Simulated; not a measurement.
Runs of the program on CdS. It takes space group P3m1 (No. 156, trigonal). The conventional cell has a = 4.261 Å, b = 4.261 Å, c = 5.804 Å, α = 90.00°, β = 90.00°, γ = 120.00°. Cd (site symmetry 3m) has 3 S at 2.46 Å as nearest neighbours. S (site symmetry 3m) has 3 Cd at 2.46 Å as nearest neighbours. Measurements of this composition are mostly on another form, of space group No. 186.

| task | level | spin | cell | k mesh | smearing | points for each segment of the path | gap on the mesh (eV) | pressure (GPa) | relaxed volume (Å³/atom) | largest force (eV/Å) |
| --- | --- | --- | --- | --- | --- | --- | --- | --- | --- | --- |
| band structure | PBEsol | off | as given | 7 × 7 × 5 | fermi-dirac 0.05 eV | 14 | 1.42 | -1.5 | - | 0.02 |
| single point | PBE | off | as given | 7 × 7 × 5 | gaussian 0.011 eV | - | 1.47 | -0.2 | - | 0.01 |
| band structure | PBE | off | as given | 7 × 7 × 5 | fermi-dirac 0.05 eV | 14 | 1.47 | -0.2 | - | 0.01 |
| band structure | revPBE | off | as given | 7 × 7 × 5 | fermi-dirac 0.05 eV | 14 | 1.58 | (a) | - | - |
| band structure | LDA | off | as given | 7 × 7 × 5 | fermi-dirac 0.05 eV | 14 | 1.26 | (c) | - | 0.03 |
| relaxation of cell and atoms | LDA | off | relaxed | 7 × 7 × 5 | fermi-dirac 0.05 eV | - | 0.85 | 0.0 | 28.87 | - |
| relaxation of cell and atoms | RPBE | off | relaxed | 7 × 7 × 5 | fermi-dirac 0.05 eV | - | 1.53 | 0.0 | (b) | - |
| band structure | PBEsol | SOC, no magnetisation | as given | 5 × 5 × 4 | fermi-dirac 0.05 eV | 14 | 1.40 | -1.5 | - | 0.02 |

Alike in all rows: potentials or basis built-in PAW; cutoff (eV) 420.

Problem. Estimate the missing entries.

Solution. (a) 0.5; (b) 46.55; (c) -2.5.

Caveats: the PAW data sets come from PBE, with cores solved anew for the run's functional, which leaves a small shift of forces and pressure (some runs); odd divisions of the mesh miss points on the zone boundary, where band edges often lie, so the gap on the mesh can be too wide (some runs); the plane-wave basis is chosen anew once the cell has moved, so the energies of steps on either side of that aren't comparable (some runs); the volume moved by over 15 % (some runs).

A k mesh can miss the band edges, and rows without SOC leave out spin-orbit coupling on Cd.

Timing: 8 timed runs behind this (inputs of 2 atoms) needed 2.5 to 47 s of wall time each (median 8.9 s), on 2 threads of Arm Neoverse V1. For example: PBE single point, 2.5 s; PBE band structure, 7.7 s; PBEsol band structure, 7.8 s; LDA band structure, 10 s; PBEsol band structure with spin-orbit coupling, 37 s; LDA cell relaxation, 47 s. Launch command: `dft run input.yaml --threads 2 --pin off --max-ram 5632MiB --backend cpu --events-out ev --progress --plain --runs-dir out`. Each time covers all that its run computed. The hosts were shared, so the times are rough. The program was a development build.
